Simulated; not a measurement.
# Cr (P6_3/mmc): a series of runs

One crystal, Cr, is run at these levels: PBE, PBEsol+D4; tasks: single point, relaxation of cell and atoms.

Program: an electronic-structure code. These are calculated values, not measurements. Logs are shortened: lines on timing, memory, paths and dates and some standing lists are left out, and cuts for length are marked.

**1. The crystal as given**

Symmetry: P6_3/mmc, No. 194, hexagonal system. The conventional cell has a = 2.714 Å, b = 2.714 Å, c = 4.410 Å, α = 90.00°, β = 90.00°, γ = 120.00°. Cr (site symmetry -6m2) is surrounded by 12 Cr at 2.71 Å.

This isn't the form of Cr at room conditions, which is bcc.

**2. Single point, PBE, collinear spin, ferromagnetic start**

input.yaml

```yaml
crystal:
  lattice:
    - [2.714, 0.0, 0.0]
    - [-1.357, 2.3503929459, 0.0]
    - [0.0, 0.0, 4.41]
  atoms:
    - { symbol: Cr, position: [0.6666666667, 0.3333333333, 0.75], spin: 3.0 }
    - { symbol: Cr, position: [0.3333333333, 0.6666666667, 0.25], spin: 3.0 }
hamiltonian:
  xc: pbe
  pseudopotentials: { kind: paw }
magnetization:
  spin_polarized: true
kpoints:
  mp_grid: { grid: [11, 11, 6] }
scf:
  occupations: { method: gaussian, width: 0.025 }
output:
  forces: true
  stress: true
  eigenvalues: true
```

Potentials or basis: built-in PAW.

Run with:

```
$ dft run input.yaml --threads 2 --pin off --max-ram 5632MiB --backend cpu --events-out ev --progress --plain --runs-dir out
```

The log of the run:

```text
Warning: RAYON_NUM_THREADS=2 ignored (pool sized by the plan → 2); use --threads N
Engine: dft, x86_64-unknown-linux-gnu
Pseudopotentials: kind: paw
Pseudopotential: Cr, paw, valence charge 14, recommended cutoff 420 eV (normal), Cr.paw
Functional definition: PBE
  parameter kappa = 0.804
  parameter beta = 0.06672455060314922
  exchange = pbe_x(kappa = kappa, mu = beta*pi^2/3)
  correlation = pbe_c(beta = beta)
Crystal: 2 atoms, lattice volume = 28.131 Å³
Basis set: ecut = 420 eV, 549 PW (Γ), exchange–correlation on 40×40×60 points (8 copies of the dense FFT grid, shifted against one another)
Bands: 21, of which v1, the nominal top of the filled ones, is band 14 counted from 1 (13 counted from 0)
Symmetry: 24 space group operations
Space group: P63/mmc (ITA 194), of the structure as read, at distance tolerance 3.0e-5 Å
Magnetic group: BNS 194.263 (UNI 1493), of the structure as read, at distance tolerance 3.0e-5 Å
k-points: 64 of 726
Non-local potential: Cr, projectors of the file, l = 0: 3, l = 1: 2, l = 2: 3, l = 3: 1
PAW form: soft (Blöchl's): semilocal exchange-correlation on the pseudo side does not see the compensation charge
PAW one-centre angular grid: Cr, 590 points (default); XC on 64 Gauss nodes
Initial density: superposition of atomic densities (chi_scale 0.1, normalization cell)
Starting moments: Σ|m| = 6 μB on 2 of 2 sites
Initial wavefunctions: pseudopotential atomic-orbital guess
Functional: x = pbe(κ = 0.804, μ = 0.2195149727645171), c = pbe(β = 0.06672455060314922)
SCF iter   1: F=—  HF=-6758.204242 eV  |F-HF|=—  |Δ(HF+E_count)|=         —  Δρ=2.44e-1 (↑2.44e-1 ↓7.91e-2)  dr2=1.04e1  dr2_m=5.82e0  M=2.037 μB ∫|m|=2.037 μB  β_m=0.30  ethr=3.10e-3  ⟨swp⟩=3.3  Hψ=9455  notcnv=0
Mixer restart at iter 1: flushing history
preconditioner: auto → none  [metal: Δε(μ)=0.011 eV  Ē_g=5.592 eV  σ=0.025 eV  W_gap=0.24  n_scr=8 (ndim 8)  ℏωp=24.3 eV  f_vac=0.000  D(μ)=2.90/eV (n_scr^D=36)  sad-step TF]
SCF iter   2: F=—  HF=-6755.292574 eV  |F-HF|=—  |Δ(HF+E_count)|=    2.91e0  Δρ=1.39e-1 (↑1.39e-1 ↓5.87e-2)  dr2=3.05e0  dr2_m=2.21e0  M=2.249 μB ∫|m|=2.249 μB  β_m=0.49  ethr=3.10e-3  ⟨swp⟩=2.0  Hψ=5988  notcnv=0  defer=154
SCF iter   3: F=—  HF=-6754.158151 eV  |F-HF|=—  |Δ(HF+E_count)|=    1.13e0  Δρ=2.75e-2 (↑2.75e-2 ↓2.04e-2)  dr2=1.10e-1  dr2_m=1.22e-1  M=2.250 μB ∫|m|=2.250 μB  β_m=0.64  ethr=3.10e-3  ⟨swp⟩=2.8  Hψ=5213  notcnv=0  defer=152
SCF iter   4: F=—  HF=-6754.128003 eV  |F-HF|=—  |Δ(HF+E_count)|=   3.01e-2  Δρ=5.93e-3 (↑2.41e-3 ↓5.93e-3)  dr2=1.03e-2  dr2_m=2.32e-3  M=2.064 μB ∫|m|=2.066 μB  β_m=0.82  ethr=3.94e-4  ⟨swp⟩=2.0  Hψ=5077  notcnv=0  defer=156
SCF iter   5: F=—  HF=-6754.148434 eV  |F-HF|=—  |Δ(HF+E_count)|=         —  Δρ=1.25e-2 (↑1.25e-2 ↓1.01e-2)  dr2=1.39e-3  dr2_m=3.30e-2  M=1.762 μB ∫|m|=1.764 μB  β_m=0.82  ethr=3.67e-5  ⟨swp⟩=2.5  Hψ=4774  notcnv=0  defer=156
Mixer restart at iter 5: flushing history
SCF iter   6: F=—  HF=-6754.145749 eV  |F-HF|=—  |Δ(HF+E_count)|=   2.68e-3  Δρ=5.04e-3 (↑1.40e-3 ↓5.04e-3)  dr2=6.12e-3  dr2_m=1.67e-3  M=1.749 μB ∫|m|=1.751 μB  β_m=0.89  ethr=4.97e-6  ⟨swp⟩=2.0  Hψ=5224  notcnv=0  defer=156
SCF iter   7: F=—  HF=-6754.150298 eV  |F-HF|=—  |Δ(HF+E_count)|=   4.55e-3  Δρ=6.16e-3 (↑6.16e-3 ↓3.53e-3)  dr2=1.93e-2  dr2_m=5.42e-4  M=1.730 μB ∫|m|=1.733 μB  β_m=0.65  ethr=4.97e-6  ⟨swp⟩=2.6  Hψ=5392  notcnv=0  defer=156  recentre
SCF iter   8: F=—  HF=-6754.144232 eV  |F-HF|=—  |Δ(HF+E_count)|=   6.07e-3  Δρ=2.90e-4 (↑1.92e-4 ↓2.90e-4)  dr2=1.57e-6  dr2_m=1.41e-5  M=1.741 μB ∫|m|=1.743 μB  β_m=0.83  ethr=4.97e-6  ⟨swp⟩=2.0  Hψ=5712  notcnv=0  defer=157
SCF iter   9: F=—  HF=-6754.144249 eV  |F-HF|=—  |Δ(HF+E_count)|=   1.71e-5  Δρ=2.06e-4 (↑1.84e-4 ↓2.06e-4)  dr2=1.02e-6  dr2_m=9.17e-6  M=1.742 μB ∫|m|=1.744 μB  β_m=0.73  ethr=5.61e-9  ⟨swp⟩=2.0  Hψ=4597  notcnv=0  defer=157
SCF iter  10: F=—  HF=-6754.144248 eV  |F-HF|=—  |Δ(HF+E_count)|=   4.93e-7  Δρ=4.86e-5 (↑4.86e-5 ↓4.47e-5)  dr2=5.13e-8  dr2_m=5.01e-7  M=1.742 μB ∫|m|=1.744 μB  β_m=0.87  ethr=3.63e-9  ⟨swp⟩=2.5  Hψ=4205  notcnv=0  defer=157
SCF iter  11: F=—  HF=-6754.144248 eV  |F-HF|=—  |Δ(HF+E_count)|=   9.55e-8  Δρ=5.66e-6 (↑5.66e-6 ↓5.10e-6)  dr2=5.10e-9  dr2_m=4.59e-9  M=1.742 μB ∫|m|=1.744 μB  β_m=0.86  ethr=1.83e-10  ⟨swp⟩=2.0  Hψ=4481  notcnv=0  defer=157
SCF iter  12: F=-6754.144248 eV  HF=-6754.144248 eV  |F-HF|=8.73e-11  |Δ(HF+E_count)|=   6.54e-9  Δρ=8.84e-7 (↑5.35e-7 ↓8.84e-7)  dr2=9.09e-11  dr2_m=7.95e-11  M=1.742 μB ∫|m|=1.744 μB  ethr=1.82e-11  ⟨swp⟩=5.1  Hψ=9946  notcnv=0
SCF 1 converged in 12 iterations: F = -6754.144248 eV  dr2 = 9.09e-11
Symmetry: 12 space group operations
k-points: 64 of 726 (time reversal used)
Initial density: read from a saved state, or passed on in memory by an earlier SCF of this step, an earlier step, the calling program or the single point that the run made first
Starting moments: Σ|m| = 6 μB on 2 of 2 sites; this step starts from the density that it was given
Initial wavefunctions: those read from a saved state, or passed on in memory by an earlier step or the calling program
iter 1 solved again at ethr=1.00e-12 eV; its pass at ethr=3.57e-6 eV (dr2=9.09e-11 eV) is discarded
SCF iter   1: F=—  HF=-6754.144248 eV  |F-HF|=—  |Δ(HF+E_count)|=         —  Δρ=8.86e-7 (↑5.35e-7 ↓8.86e-7)  dr2=9.09e-11  dr2_m=7.98e-11  M=1.742 μB ∫|m|=1.744 μB  ethr=1.00e-12  ⟨swp⟩=1.0  Hψ=13454  notcnv=0
preconditioner: auto → none  [metal: Δε(μ)=0.011 eV  Ē_g=4.793 eV  σ=0.025 eV  W_gap=0.25  n_scr=8 (ndim 8)  ℏωp=24.3 eV  f_vac=0.000  D(μ)=3.37/eV (n_scr^D=42)]
SCF iter   2: F=—  HF=-6754.350465 eV  |F-HF|=—  |Δ(HF+E_count)|=   2.06e-1  Δρ=7.74e-2 (↑7.74e-2 ↓3.99e-2)  dr2=5.51e0  dr2_m=1.56e-1  M=1.797 μB ∫|m|=2.154 μB  ethr=3.57e-6  ⟨swp⟩=1.0  Hψ=12880  notcnv=0
SCF iter   3: F=—  HF=-6754.143646 eV  |F-HF|=—  |Δ(HF+E_count)|=   2.07e-1  Δρ=2.49e-3 (↑2.49e-3 ↓2.22e-3)  dr2=1.22e-3  dr2_m=1.07e-3  M=2.004 μB ∫|m|=2.074 μB  ethr=3.57e-6  ⟨swp⟩=1.0  Hψ=8647  notcnv=0
SCF iter   4: F=—  HF=-6754.144286 eV  |F-HF|=—  |Δ(HF+E_count)|=   6.39e-4  Δρ=7.56e-5 (↑7.56e-5 ↓2.94e-5)  dr2=2.11e-6  dr2_m=3.92e-7  M=1.965 μB ∫|m|=1.982 μB  ethr=3.57e-6  ⟨swp⟩=1.0  Hψ=6987  notcnv=0
an SCF along what the orbitals of the run's state read of its open shells (or to have them read: on a GPU, or by another smearing), with 12 of the crystal's symmetry operations given up, reached no lower state that the run goes on to. This is no proof of a minimum
SCF converged after 12 iterations
Magnetization: 1.7423 μB (14.8712 up, 13.1288 down)
Absolute magnetization: 1.7442 μB (∫|ρ↑−ρ↓|, with the PAW one-centre terms)
Spin contamination: 0.0048 ħ² per cell (⟨S²⟩ above its minimum at these occupations)
Per-site moments (μB) at R_I (Å): [(0.8015721754335746, 1.1158327308725133), (0.801572175433575, 1.1158327308725133)]
Free energy (F): -6754.144248 eV
Harris-Foulkes:  -6754.144248 eV  (|F-HF|=8.73e-11)
Internal energy: -6754.143194 eV  (E = F + TS)
E sigma→0 (E₀):  -6754.143721 eV
Entropy (-TS):   -0.001054 eV (-0.527 meV/atom)
Fermi energy:    15.266625 eV
--- Per-component energies (eV) ---
  E_band       = -392.826728
  E_kinetic    = 678.688120
  E_local      = -2696.303056  (includes V_loc(G=0)·N_el)
  E_nonlocal   = 157.185253
  E_hartree    = 1148.712033
  E_xc         = -276.584483
  E_vxc        = -352.559788  (∫ρ·V_xc dr)
  E_paw        = -2389.019880  (= ΣΔE_a)
  E_vpaw       = -477.262024  (= ΣTr[D̂ρ^β])
  E_aug_tail   = 0.000784  (compensation charges beyond the density's cutoff)
  E_ewald      = -3376.821965
  E_smearing   = -0.001054  (= −TS)
  E_closure    = 0.000000  (closes the sum)
  Σ components = -6754.144248   (vs F -6754.144248, Δ=0.00e0)
--- Forces (eV/Å), atoms counted from 1 ---
  atom   1  Cr     0.00000000     0.00000000     0.00000000
  atom   2  Cr     0.00000000    -0.00000000     0.00000000
  max |Σ_I F_I| component: 1.85e-17 eV/Å
--- Stress (GPa, compression-positive) ---
      -26.886859       0.000000       0.000000
        0.000000     -26.886859       0.000000
        0.000000       0.000000     -22.941855
  P = ⅓ Tr σ = -25.5719 GPa (-255.719 kbar)
--- Band table (eV; the first three rows and the last of 128) ---
  k-point 0 ↑: bands = ["-56.6647", "-56.5765", "-28.1354", "-27.8033", "-27.8033", "-27.7368", "-27.7368", "-27.6471", "8.0836", "11.6727", "14.5894", "14.5894", "14.6411", "14.9579", "14.9579", "15.4257", "15.4257", "15.6413", "16.6680", "16.6680", "22.5363"]
  k-point 1 ↑: bands = ["-56.6588", "-56.5825", "-28.1034", "-27.7989", "-27.7989", "-27.7413", "-27.7413", "-27.6806", "8.3277", "11.5624", "14.5269", "14.5269", "14.5516", "14.8750", "14.8750", "15.0655", "15.6021", "15.6021", "16.6521", "16.6521", "23.6205"]
  k-point 2 ↑: bands = ["-56.6427", "-56.5987", "-28.0156", "-27.7867", "-27.7867", "-27.7715", "-27.7535", "-27.7535", "9.0243", "11.0398", "14.2995", "14.3320", "14.4735", "14.4735", "14.6935", "14.6935", "15.9641", "15.9641", "16.5548", "16.5548", "26.0605"]
  k-point 63 ↓: bands = ["-55.7322", "-55.7322", "-27.2938", "-27.2938", "-27.1651", "-27.1651", "-26.9813", "-26.9813", "13.3717", "13.3717", "14.0374", "14.0374", "14.5449", "14.5449", "16.1781", "16.1781", "17.4986", "17.4986", "21.4824", "21.4824", "23.8289"]
```

Wall time 30 s (2 threads of Intel Xeon at 2.50GHz (Skylake/Cascade Lake), shared host); peak memory 0.52 GiB.

Results:

```
Free energy            : -6754.1442 eV
Pressure               : -25.6 GPa
Band gap on the k mesh : none (metal or under the smearing width)
Net moment             : 1.74 μB per cell
Absolute moment        : 1.74 μB per cell
Site moments           : Cr +0.80 μB
```

Stress tensor (GPa, compression positive):
```
-26.89   0.00   0.00
  0.00 -26.89   0.00
  0.00   0.00 -22.94
```

Levels at points of the mesh, in eV from the Fermi level:
Spin up:
| k point | band 11 | band 12 | band 13 | band 14 | band 15 | band 16 | band 17 | band 18 | band 19 | band 20 |
| --- | --- | --- | --- | --- | --- | --- | --- | --- | --- | --- |
| (0.00, 0.00, 0.00) | -0.68 | -0.68 | -0.63 | -0.31 | -0.31 | 0.16 | 0.16 | 0.37 | 1.40 | 1.40 |
| (0.00, 0.00, -0.50) | -1.13 | -1.13 | -0.73 | -0.73 | -0.73 | -0.73 | 1.05 | 1.05 | 1.05 | 1.05 |
Spin down:
| k point | band 9 | band 10 | band 11 | band 12 | band 13 | band 14 | band 15 | band 16 | band 17 | band 18 |
| --- | --- | --- | --- | --- | --- | --- | --- | --- | --- | --- |
| (0.00, 0.00, 0.00) | -6.88 | -3.12 | -0.01 | 0.07 | 0.07 | 0.46 | 0.46 | 0.62 | 0.95 | 0.95 |
| (0.00, 0.00, -0.50) | -4.90 | -4.90 | -0.58 | -0.58 | 0.02 | 0.02 | 0.02 | 0.02 | 1.87 | 1.87 |

Caveat: so large a pressure means that the cell lies far from this level's equilibrium, or that cutoff or potentials fall short.

**3. Single point, PBE, collinear spin, ferromagnetic start**

Changes to input.yaml since step 2:

```diff
@@ -16,3 +16,3 @@
 scf:
-  occupations: { method: gaussian, width: 0.025 }
+  occupations: { method: gaussian, width: 0.026 }
 output:
```

Potentials or basis: built-in PAW.

Run with:

```
$ dft run input.yaml --threads 2 --pin off --max-ram 5632MiB --backend cpu --events-out ev --progress --plain --runs-dir out
```

Wall time 29 s (2 threads of Intel Xeon at 2.50GHz (Skylake/Cascade Lake), shared host); peak memory 0.53 GiB.

The run converged. Its results:

```
Free energy            : -6754.1443 eV
Pressure               : -25.6 GPa
Band gap on the k mesh : none (metal or under the smearing width)
Net moment             : 1.74 μB per cell
Absolute moment        : 1.74 μB per cell
Site moments           : Cr +0.80 μB
```

Stress tensor (GPa, compression positive):
```
-26.89   0.00   0.00
  0.00 -26.89   0.00
  0.00   0.00 -22.94
```

Levels at points of the mesh, in eV from the Fermi level:
Spin up:
```tsv
k point	band 13	band 14	band 15	band 16	band 17	band 18
(0.00, 0.00, 0.00)	-0.63	-0.31	-0.31	0.16	0.16	0.37
(0.00, 0.00, -0.50)	-0.73	-0.73	-0.73	-0.73	1.05	1.05
```
Spin down:
| k point | band 10 | band 11 | band 12 | band 13 | band 14 | band 15 | band 16 | band 17 |
| --- | --- | --- | --- | --- | --- | --- | --- | --- |
| (0.00, 0.00, 0.00) | -3.12 | -0.01 | 0.07 | 0.07 | 0.46 | 0.46 | 0.62 | 0.95 |
| (0.00, 0.00, -0.50) | -4.90 | -0.58 | -0.58 | 0.02 | 0.02 | 0.02 | 0.02 | 1.87 |

Caveat: so large a pressure means that the cell lies far from this level's equilibrium, or that cutoff or potentials fall short.

**4. Relaxation of cell and atoms, PBEsol+D4, collinear spin, ferromagnetic start**

Changes to input.yaml since step 3:

```diff
@@ -9,4 +9,5 @@
 hamiltonian:
-  xc: pbe
+  xc: pbesol
   pseudopotentials: { kind: paw }
+  dispersion: d4
 magnetization:
@@ -16,3 +17,3 @@
 scf:
-  occupations: { method: gaussian, width: 0.026 }
+  occupations: { method: fermi_dirac, width: 0.05 }
 output:
@@ -21 +22,5 @@
   eigenvalues: true
+relax:
+  f_tol: 0.01
+  max_steps: 40
+  cell: { stress_tol: 0.05 }
```

Run with:

```
$ dft run input.yaml --threads 2 --pin off --max-ram 5632MiB --backend cpu --events-out ev --progress --plain --runs-dir out
```

Run time: 49 s. Hardware: 2 threads of Intel Xeon at 2.50GHz (Skylake/Cascade Lake), shared host; peak memory 0.38 GiB.

Results (log left out):

* Free energy: -6698.0868 eV
* Relaxed volume: 11.34 Å³/atom
* Relaxed cell: a = 2.445 Å, b = 2.445 Å, c = 4.379 Å, α = 90.00°, β = 90.00°, γ = 120.00°
* Space group after relaxing (to 0.05 Å): P6_3/mmc (No. 194)
* Energy gained by relaxing: 419.2 meV/atom
* Ionic steps: 7
* Pressure after relaxing: 0.0 GPa
* Band gap on the k mesh: none (metal or under the smearing width)
* Net moment: 0.00 μB per cell
* Absolute moment: 0.00 μB per cell

The path:
```csv
step,energy change (eV),largest force (eV/Å),volume (Å³)
1,0.0000,0.0000,28.13
2,-0.6498,0.0000,24.43
3,-0.8045,0.0000,21.95
4,-0.8341,0.0000,22.47
5,-0.8404,0.0000,22.71
6,-0.8404,0.0000,22.67
7,-0.8384,0.0000,22.67
```

Final structure:
```yaml
crystal:
  lattice:
    - [2.44526, 0.00000, 0.00000]
    - [-1.22263, 2.11766, 0.00000]
    - [0.00000, 0.00000, 4.37875]
  atoms:
    - { symbol: Cr, position: [0.66667, 0.33333, 0.75000] }
    - { symbol: Cr, position: [0.33333, 0.66667, 0.25000] }
```

Levels at points of the mesh, in eV from the Fermi level:
Spin up:
```csv
k point,band 12,band 13,band 14,band 15,band 16,band 17
"(0.00, 0.00, 0.00)",-0.39,-0.39,-0.24,-0.03,-0.03,1.13
"(0.00, 0.00, -0.50)",-1.72,-0.36,-0.36,-0.36,-0.36,1.92
```
Spin down:
```tsv
k point	band 12	band 13	band 14	band 15	band 16	band 17
(0.00, 0.00, 0.00)	-0.39	-0.39	-0.24	-0.03	-0.03	1.13
(0.00, 0.00, -0.50)	-1.72	-0.36	-0.36	-0.36	-0.36	1.92
```

Caveat: the volume moved by over 15 %; the starting moments collapsed, and a magnetic state may lie lower; the plane-wave basis is chosen anew once the cell has moved, so the energies of steps on either side of that aren't comparable; the volume moved by -19 % from the deposited cell, more than functionals usually miss; pairwise dispersion overbinds metals, which lowers pressure and volume; the PAW data sets come from PBE, with cores solved anew for the run's functional, which leaves a small shift of forces and pressure; the starting moments weren't kept.
